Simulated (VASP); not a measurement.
Crystal: SrMn2P2.

```
CELL_PARAMETERS angstrom
3.85173 0.00000 0.00000
-1.92586 3.33569 0.00000
0.00000 0.00000 7.12575
ATOMIC_POSITIONS crystal
Sr 0.00000 0.00000 0.00000
Mn 0.33333 0.66667 0.61223
Mn 0.66667 0.33333 0.38777
P 0.33333 0.66667 0.29406
P 0.66667 0.33333 0.70594
```

The cell is a database's computed one.

Base run:

```yaml
Program: VASP 6.6.1
Functional: PBE
Potentials_or_basis: VASP PAW PBE potentials, release 64 (Sr_sv, Mn_pv, P)
Cutoff: 520 eV
k_mesh: 6 × 6 × 3
Occupations: fermi-dirac, width 0.05 eV
Spin: collinear spin, ferromagnetic start
Starting_moments: "[0.0, 4.0, 4.0, 0.0, 0.0] μB"
Hubbard_terms: Mn d U = 8 eV
```

Its results: band gap on the k mesh none (metal or under the smearing width); pressure 30.9 GPa; net moment 9.62 μB per cell; site moments Sr +0.05; Mn +4.51; P -0.06 μB; largest force 4.298 eV/Å.

**Question.** The run is repeated on the same cell with these changes: hubbard terms from Mn d U = 8 eV to Mn d U = 4 eV. What comes out?

**Answer.** Band gap on the k mesh none (metal or under the smearing width); pressure 22.0 GPa; net moment 8.73 μB per cell; site moments Sr +0.06; Mn +4.09; P -0.08 μB; largest force 3.095 eV/Å.

Caveats: only a ferromagnetic start was run, and an antiferromagnetic order may lie lower in energy; the U is typed as a test and isn't derived for this compound; forces of over 1 eV/Å show positions far from the minimum, so gaps and moduli don't describe the material at rest; the pressure on the cell as given is tens of GPa (some runs).

The PBE+U single point behind this (5 atoms in its input) took 1.7 min on one MPI rank of AMD EPYC 9R45 (Zen 5). The command was `mpirun -np 1 vasp_std > vasp.out`. The host was shared with other jobs, which can slow a run.
